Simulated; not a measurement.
**MoH4O5, one structure, two calculations**

Cell: a Materials Project structure (computed, not necessarily an observed phase), taken as it stands.

```
H Mo O
1.0
     6.85193    0.00000    0.00000
     0.00000    3.99701    0.00000
    -0.16500    0.00000    7.84902
H Mo O
8 2 10
Cartesian
  3.1059 0.3658 0.5471
  3.8497 3.7346 7.2882
  3.9322 0.2624 3.3637
  3.0234 3.6312 4.4716
  2.1249 2.4202 6.8322
  4.3221 1.4254 5.3622
  4.4046 2.5717 1.4377
  2.2074 1.5768 2.9077
  6.6897 2.3375 5.6297
  6.7722 1.6596 1.7052
  6.6851 1.9518 7.8142
  6.7676 2.0452 3.8897
  3.4492 3.5118 0.1978
  3.3667 0.4853 4.1223
  6.6319 0.0952 5.7902
  6.7144 3.9018 1.8657
  1.7309 2.1332 5.9765
  4.7902 2.0869 5.9385
  4.8727 1.9101 2.0140
  1.8134 1.8638 2.0520
```

Atoms are numbered from 1 in the order listed; like atoms form one site, named after its first atom.

First run. All values are calculated (DFT, PBE, plane waves and PAW, scalar-relativistic, 420 eV cutoff, Γ-centred 4×6×3 k-points, Fermi–Dirac smearing 0.02 eV), not measured.

```tsv
site	atom	V_zz (10²¹ V/m²)	η
H1	1	3.82	0.11
H2	2	4.14	0.08
H5	5	3.63	0.04
H6	6	3.23	0.03
Mo	9	-10.59	0.39
O11	11	-3.10	0.58
O13	13	-14.24	0.84
O15	15	1.97	0.23
O17	17	9.80	0.58
O18	18	9.57	0.57
```

Second run. The same atoms and settings, except that the cutoff is 550 eV.

Problem. Given the first result, estimate the second.

Solution. 

| site | atom | V_zz | η | change of V_zz |
| --- | --- | --- | --- | --- |
| H1 | 1 | 3.79 | 0.11 | -0.03 |
| H2 | 2 | 4.10 | 0.09 | -0.04 |
| H5 | 5 | 3.59 | 0.04 | -0.04 |
| H6 | 6 | 3.19 | 0.03 | -0.04 |
| Mo | 9 | -10.62 | 0.39 | -0.03 |
| O11 | 11 | -3.10 | 0.58 | 0.00 |
| O13 | 13 | -14.25 | 0.84 | -0.01 |
| O15 | 15 | 1.97 | 0.23 | 0.00 |
| O17 | 17 | 9.81 | 0.58 | +0.01 |
| O18 | 18 | 9.58 | 0.57 | +0.01 |

The largest change of V_zz is on H2, from 4.14 to 4.10. In per cent, |V_zz| changes by -1 on H, 0 on Mo, 0 on O (all sites that start above 0.5).

The largest force is 0.9 eV/Å, so the atoms aren't at the calculated equilibrium and relaxing them would move these values. Without spin–orbit coupling (the program notes it for Mo) the gradients can shift by some per cent, and by up to a factor of two, as the program warns. The lattice is static: at room temperature water may turn and average the couplings of its hydrogen.

Time and hardware: of two timed runs behind this (inputs of 20 atoms), the shorter took 61 s of wall time and the longer 82 s, on one thread of Arm Neoverse V2. Launch command: `dft run input.yaml --threads 1 --pin off --max-ram 2560MiB --backend cpu --events-out ev --progress --plain --runs-dir out`. The hosts were shared, and the program was a development build.
